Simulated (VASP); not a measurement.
AlInAs2, 4 atoms in the cell. Symmetry: P-4m2, No. 115, tetragonal system. Conventional cell: a = 4.253 Å, b = 4.253 Å, c = 6.013 Å, α = 90.00°, β = 90.00°, γ = 90.00°. Around Al (site symmetry -4m2) lie 4 As at 2.55 Å. In (site symmetry -4m2) is surrounded by 4 As at 2.66 Å. Around As (site symmetry 2mm) lie 2 Al at 2.55 Å and 2 In at 2.66 Å. The cell comes from a database or a generator and needn't be the stable form of this composition. The cell isn't the ideal one: Sb -> As on all its sites, cell and atoms relaxed.

```yaml
Program: VASP 6.6.1
Task: single point
Functional: PBEsol
Potentials_or_basis: VASP PAW PBE potentials, release 64 (Al, In_d, As)
Cutoff: 520 eV
k_mesh: 4 × 4 × 4
Occupations: gaussian, width 0.1 eV
Spin: no spin polarisation
Dipole_correction: no
Further_INCAR_settings: ALGO = Fast; EDIFF = 1e-06; NBANDS = 21
```

Potentials or basis: VASP PAW PBE potentials, release 64 (Al, In_d, As).

Command:

```bash
$ cat potpaw_PBE.64/Al/POTCAR potpaw_PBE.64/In_d/POTCAR potpaw_PBE.64/As/POTCAR > POTCAR
$ mpirun -np 1 vasp_std > vasp.out
```

Hardware: 1 thread of Intel(R) Xeon(R) Platinum 8259CL CPU @ 2.50GHz (Skylake/Cascade Lake), on a shared host.

Problem. How long does it take, and how much memory?

Solution. It took 34 s on 1 thread of Intel(R) Xeon(R) Platinum 8259CL CPU @ 2.50GHz (Skylake/Cascade Lake) (shared host), peak memory 0.23 GiB. Counts: scf iterations 15, k points 18.
